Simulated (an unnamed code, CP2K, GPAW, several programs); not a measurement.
# WN2 from cheap methods to r2SCAN

How much accuracy does each second buy? WN2 is computed with 7 methods, from the cheapest up to r2SCAN.

Program: CP2K, GPAW, the unnamed code (versions at each run). Level of theory: no spin polarisation, static lattice; gaps from single points on the cell relaxed beforehand with r²SCAN+rVV10. These are calculated values, not measurements.

## Step 1: The starting structure

The structure is trigonal, space group R-3m (No. 166). Conventional cell: a = 3.004 Å, b = 3.004 Å, c = 14.216 Å, α = 90.00°, β = 90.00°, γ = 120.00°. Around W (site symmetry -3m) lie 6 N at 2.02 Å. N (site symmetry 3m) is surrounded by 3 W at 2.02 Å.

Coordinates:

```xyz
3
Lattice="1.5021 0.8673 4.7387 -1.5021 0.8673 4.7387 0.0000 -1.7345 4.7387" Properties=species:S:1:pos:R:3 pbc="T T T"
W     0.0000    0.0000    0.0000
N     0.0000    0.0000    3.7117
N     0.0000    0.0000   10.5044
```

**Question.** The methods are PBE/DZVP, PBE/single-zeta, PBE/SZV, coarse PBE, GLLB-SC, PBE, r2SCAN. What gap does r2SCAN give on this cell, and which other methods (full PBE left aside) come nearest to r2SCAN and farthest in gap?

```
                                      quantity                                           value
                                        r2SCAN                                     gap 0.19 eV
gap: nearest and farthest of the other methods  PBE/single-zeta (+0.08 eV), GLLB-SC (+0.36 eV)
```

What this shows: For the gap, of the 5 methods compared (full PBE left aside), PBE/single-zeta comes nearest to r2SCAN and GLLB-SC is farthest. A minimal basis or a coarse cutoff and mesh shifts results by its own error, so closeness to r2SCAN can be chance. GLLB-SC is compared with its derivative discontinuity added. No r2SCAN modulus is at hand, so moduli aren't ranked. Overlaps count as a gap of zero in the misses; they are PBE/SZV -0.39 eV. CPU times: 0.69 s (coarse PBE); r2SCAN itself, 10 s. PBE/SZV disagrees with r2SCAN even on whether there is a gap. r2SCAN is a yardstick, not the truth: it usually gives gaps below the measured ones. Spin-orbit coupling is left out throughout, and with elements this heavy it can close so small a gap.

Hardware used for the timed runs behind this: 2 threads of Arm Neoverse V2. The hosts were shared, and the unnamed code was a development build.
